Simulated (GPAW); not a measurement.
Input of a GPAW 26.7.0 run:

Contents of run.py:

```python
from ase import Atoms
from ase.eos import EquationOfState
from ase.io import Trajectory
from ase.units import GPa
from gpaw import GPAW, PW

atoms = Atoms(['N', 'B'],
              cell=[[0.0, 1.813001, 1.813001],
                    [1.813001, 0.0, 1.813001],
                    [1.813001, 1.813001, 0.0]],
              scaled_positions=[[0.25, 0.25, 0.25],
                                [0.0, 0.0, 0.0]],
              pbc=True)

traj = Trajectory('eos.traj', 'w')
volumes, energies = [], []
for x in [0.94, 0.96, 0.98, 1.0, 1.02, 1.04, 1.06]:
    a = atoms.copy()
    a.set_cell(atoms.cell * x**(1 / 3), scale_atoms=True)
    calc = GPAW(mode=PW(800),
                xc='MGGA_X_R2SCAN+MGGA_C_R2SCAN',
                kpts={'size': (13, 13, 13), 'gamma': True},
                occupations={'name': 'fermi-dirac', 'width': 0.05},
                nbands=11,
                convergence={'density': 1e-05, 'energy': 1e-05},
                maxiter=150,
                txt=f'eos-{x:.2f}.txt')
    a.calc = calc
    energies.append(a.get_potential_energy(force_consistent=True))
    volumes.append(a.get_volume())
    p = -a.get_stress()[:3].mean() / GPa
    calc.write(f'eos-{x:.2f}.gpw')
    traj.write(a)
    print(f'{x:.2f} {volumes[-1]:10.4f} A^3 {energies[-1]:14.6f} eV {p:9.3f} GPa', flush=True)

v0, e0, B = EquationOfState(volumes, energies, eos='birchmurnaghan').fit()
print(f'V0 = {v0:.4f} A^3, E0 = {e0:.6f} eV, B0 = {B / GPa:.2f} GPa')
```

Potentials or basis: GPAW PAW data sets (gpaw-data 1.2.1), pw.

Run with:

```console
$ OMP_NUM_THREADS=1 python run.py
```

Question: Predict the equilibrium volume.

Answer: 5.88 Å³/atom (rough: see the caveat).

Question: What does it give for the bulk modulus?

Answer: 390 GPa (rough).

Energy against volume, from the lowest point:
```
volume (Å³/atom)  energy (meV/atom)
           5.602              17.12
           5.721               5.25
           5.840               0.00
           5.959               0.95
           6.078               7.36
           6.198              18.77
           6.317              34.82
```

Caveat: the PAW data sets were made with another functional, which shifts forces and pressure a little.

Cost: the r2SCAN equation of state behind this (2 atoms in its input) took 11 min (wall time) on one thread of Intel Xeon at 2.5 GHz (Skylake/Cascade Lake). The host was shared with other jobs, which can slow a run.
